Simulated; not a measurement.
## TiCo3: the effect of fixed moment

Crystal: TiCo3.

```
CELL_PARAMETERS angstrom
3.57100 0.00000 0.00000
0.00000 3.57100 0.00000
0.00000 0.00000 3.57100
ATOMIC_POSITIONS crystal
Co 0.50000 0.50000 0.00000
Co 0.50000 0.00000 0.50000
Co 0.00000 0.50000 0.50000
Ti 0.00000 0.00000 0.00000
```

Alike in all runs:

| Property | Result |
| --- | --- |
| Program | unnamed code |
| Task | single point |
| Functional | PBE |
| Potentials or basis | built-in PAW |
| Cutoff | 420 eV (not typed: the program's choice for these potentials) |
| k mesh | 6 × 6 × 6 |
| Occupations | fermi-dirac, width 0.05 eV |

One run gave: energy over the lowest run 4176.5 meV/atom; pressure 82.5 GPa. Which fixed moment did it use?
A. 7
B. 10.5
C. 3.5
D. 5.2
E. 14

E.

| fixed moment | spin | starting moments | energy over the lowest run (meV/atom) | pressure (GPa) |
| --- | --- | --- | --- | --- |
| 0 | collinear spin, program default start | - | 4.0 | 1.0 |
| 1.8 | collinear spin, ferromagnetic start | [0.5142857143, 0.5142857143, 0.5142857143, 0.2571428571] μB | 0.0 | 3.4 |
| 3.5 | collinear spin, ferromagnetic start | [1.0, 1.0, 1.0, 0.5] μB | 88.4 | 9.4 |
| 5.2 | collinear spin, ferromagnetic start | [1.4857142857, 1.4857142857, 1.4857142857, 0.7428571429] μB | 377.7 | 18.7 |
| 7 | collinear spin, ferromagnetic start | [2.0, 2.0, 2.0, 1.0] μB | 719.6 | 28.8 |
| 8.8 | collinear spin, ferromagnetic start | [2.5142857143, 2.5142857143, 2.5142857143, 1.2571428571] μB | 1153.2 | 39.4 |
| 10.5 | collinear spin, ferromagnetic start | [3.0, 3.0, 3.0, 1.5] μB | 1749.3 | 50.8 |
| 14 | collinear spin, ferromagnetic start | [4.0, 4.0, 4.0, 2.0] μB | 4176.5 | 82.5 |

Caveats: the total moment is fixed, so each spin has its own Fermi level; the thresholds are loose for stress; the pressure on the cell as given is tens of GPa (some runs); the starting moments weren't kept (some runs).

Time and hardware: 8 timed runs behind this (PBE single point; inputs of 4 atoms) took 1.8 to 4.5 s of wall time each (median 2.9 s), on 2 threads of Arm Neoverse V2. Launch command: `dft run input.yaml --threads 2 --pin off --max-ram 5632MiB --backend cpu --events-out ev --progress --plain --runs-dir out`. The hosts were shared with other jobs. The program was a development build.
